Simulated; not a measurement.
TaBe12: field gradients at two levels of theory

Cell: a Materials Project structure (computed, not necessarily an observed phase).

```cif
data_TaBe12
_symmetry_space_group_name_H-M 'I4/mmm'
_symmetry_Int_Tables_number 139
_cell_length_a 7.3063
_cell_length_b 7.3063
_cell_length_c 4.2085
_cell_angle_alpha 90.000
_cell_angle_beta 90.000
_cell_angle_gamma 90.000
loop_
_atom_site_label
_atom_site_type_symbol
_atom_site_symmetry_multiplicity
_atom_site_Wyckoff_symbol
_atom_site_fract_x
_atom_site_fract_y
_atom_site_fract_z
Ta Ta 2 a 0.0000 0.0000 0.0000
Be2 Be 8 i 0.6482 0.0000 0.0000
Be3 Be 8 f 0.2500 0.2500 0.2500
Be5 Be 8 j 0.2153 0.0000 0.5000
```

One atom of each set is listed; the run and its k-mesh use a cell of 13 atoms with edges of 5.58, 5.58, 5.58 Å.

First run. Computed with an electronic-structure code: DFT, PBE, plane waves and PAW, scalar-relativistic, 420 eV cutoff, Γ-centred 9×9×9 k-points, Fermi–Dirac smearing 0.05 eV.

```json
{"site": "Ta", "V_zz (10²¹ V/m²)": "-6.74", "η": "0.00"}
{"site": "Be2", "V_zz (10²¹ V/m²)": "0.29", "η": "0.62"}
{"site": "Be3", "V_zz (10²¹ V/m²)": "0.15", "η": "0.62"}
{"site": "Be5", "V_zz (10²¹ V/m²)": "0.21", "η": "0.73"}
```

Second run. The same atoms and settings, except that spin–orbit coupling is included (fully relativistic PAW files).

Question: What does the second run give?

Answer: 

```tsv
site	V_zz	η	change of V_zz
Ta	-7.26	0.00	-0.52
Be2	0.29	0.62	0.00
Be3	0.15	0.63	0.00
Be5	0.21	0.72	0.00
```

The largest change of V_zz is on Ta, from -6.74 to -7.26. In per cent, |V_zz| changes by +8 on Ta (all sites that start above 2).

The run finds no gap above 0.1 eV (a metal, or nearly one), so the gradients can move by 10 % or more with the k-mesh. With these PAW files V_zz is typically within 2 to 3 % of all-electron values, but misses above 10 % occur on Ta.

Time and hardware: of two timed runs behind this (inputs of 13 atoms), the shorter took 20 s of wall time and the longer 2.6 min, on one thread of Arm Neoverse V2. Launch command: `dft run input.yaml --threads 1 --pin off --max-ram 2560MiB --backend cpu --events-out ev --progress --plain --runs-dir out`. The hosts were shared, so the times are rough. The program was a development build.
